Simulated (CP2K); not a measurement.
Ni:

```
Ni
1.0
     2.45730    0.00000    0.00000
     1.22865    2.12808    0.00000
     1.22865    0.70936    2.00638
Ni
1
Direct
  0.00000 0.00000 0.00000
```

Base run:

```yaml
Program: CP2K 2026.2
Functional: LDA
Potentials_or_basis: GTH_POTENTIALS Ni GTH-PBE-q18; TZVP-MOLOPT-SR-GTH basis
Density_cutoff: 13606 eV
k_mesh: 13 × 13 × 13
Occupations: fermi-dirac, width 0.05 eV
Spin: collinear spin, ferromagnetic start
Starting_moments: "[1.0] μB"
```

Its results: pressure -10.4 GPa; site moments Ni +0.63 μB.

**Question.** The run is repeated on the same cell with these changes: functional from LDA to revPBE. What comes out?

**Answer.** Pressure 13.1 GPa; site moments Ni +0.64 μB.

revPBE binds less tightly than LDA, so the same cell stands under more pressure.

Caveats: the potentials were made for another functional, which shifts forces and pressure; the basis of atomic orbitals isn't converged, which shifts pressures, moduli and gaps.

Of two timed runs behind this, the shorter took 2.8 min of wall time and the longer 3 min, on one thread of Arm Neoverse V2. Launch command: `OMP_NUM_THREADS=1 cp2k.psmp -i ni_charges.inp -o ni_charges.out`. The hosts were shared with other jobs.
